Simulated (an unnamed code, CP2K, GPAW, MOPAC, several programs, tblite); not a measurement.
# Many methods on one cell: ZrO₂ (I4_1/amd)

ZrO₂ (I4_1/amd) from a database of computed structures, relaxed with r2SCAN in the unnamed code, was computed with several methods. Space group I4_1/amd (No. 141), tetragonal; a = 4.014 Å, c = 10.695 Å in the conventional setting, 14.36 Å³ an atom. Zr has 6 O at 2.07–2.15 Å; O has 3 Zr at 2.07–2.15 Å. (Simulation; spin polarisation is off.)

```
CELL_PARAMETERS angstrom
-2.00694 2.00694 5.34754
2.00694 -2.00694 5.34754
2.00694 2.00694 -5.34754
ATOMIC_POSITIONS crystal
Zr 0.00000 0.00000 0.00000
Zr 0.75000 0.25000 0.50000
O 0.79863 0.79863 0.00000
O 0.20137 0.20137 0.00000
O 0.95137 0.45137 0.50000
O 0.54863 0.04863 0.50000
```

Gaps and times are for a single point on this cell; volume and bulk modulus come from each method's own relaxation or energy curve at fixed shape, which is too stiff where a cell has free coordinates or axes. Times are rough, from shared hosts (Arm Neoverse V1), and each method has its own mesh and cell size. A double dagger marks a value from a curve with shape and coordinates held. PM6 (MOPAC), PM7 (MOPAC), GFN1-xTB (tblite), GFN2-xTB (tblite) treat a cluster of cells at its zone centre, which samples few k points: where these miss a band edge, the gap comes out too large for that reason alone. Gaps from k meshes are read at a limited set of points (mesh, symmetry points, PBE's band edges), so each method's own least gap may be somewhat smaller. xTB and the PM methods were fitted mostly to molecules, and can miss a solid's gap by electronvolts. Minimal bases can be far off for gaps. GLLB-SC's gap includes the derivative discontinuity. d marks a direct gap, i an indirect one (no mark: not told apart).

```csv
method,kind,gap (eV),own volume (Å³/atom),bulk modulus (GPa),atoms computed,processor time
"light PBE (260 eV, its own mesh)",light plane-wave,3.93 i,–,–,6,1.7 s
GFN1-xTB (tblite),tight binding,2.14,14.66‡,91‡,108,–
GFN2-xTB (tblite),tight binding,1.42,13.99‡,75‡,108,–
PBE,semilocal,3.94 i,14.57,181‡,6,17 s
PM7 (MOPAC),semi-empirical,10.38,–,–,108,–
PBE/SZV (CP2K),small basis,2.84 i,14.71‡,191‡,6,–
r2SCAN,semilocal,4.49 i,14.36,195‡,6,41 s
PM6 (MOPAC),semi-empirical,6.04,–,–,108,–
PBE/DZVP (CP2K),small basis,3.89 i,14.55‡,183‡,6,–
GLLB-SC (GPAW),model potential,6.99,–,–,6,–
```

Against r2SCAN (4.49 eV) the nearest gap at the points sampled is that of PBE (-0.55 eV) and the farthest that of PM7 (MOPAC) (+5.88 eV). r2SCAN is only a yardstick of convenience: semilocal gaps usually lie below measured ones, which GLLB-SC and hybrids aim to mend.

Volumes against r2SCAN's: PBE +1.5 %.

Spin-orbit coupling is left out.
